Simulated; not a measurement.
# YRh: zone-centre modes under pressure

YRh, Pm-3m, a = 3.384 Å. The structure is a COD entry; whether it is the stable form wasn't checked. The program: PBEsol, PAW, 420 eV, Γ-centred 12×12×12 mesh on 2 atoms, Fermi-Dirac smearing 0.15 eV; no spin polarisation. Cell and atoms are relaxed at each pressure with the symmetry kept; optical modes at Γ by linear response, in cm⁻¹, the highest.

```
P (GPa) V (Å³/atom)     ω1
      0       19.384  145.1
      5       18.657      ?
     15       17.534  176.9
```

Task: Get the mode's Grüneisen parameter γ = −d ln ω/d ln V from the other rows and predict the missing frequency.

Result: ln(V/V0) = 0.0000, -0.0382, -0.1003; a line through ln(ω/ω0) of the 2 known rows gives ω1: γ = 1.976, predicted 156.5, computed 157.1. The miss is 0.4 %, or 5 % of the shift under pressure, so a constant γ serves at that level. In a metal these frequencies hang on the mesh and smearing.

Cost: 3 timed runs behind this (PBEsol phonon) took 28 to 30 s of wall time each, on one thread of Arm Neoverse V2. The hosts were shared with other jobs. The program was a development build.
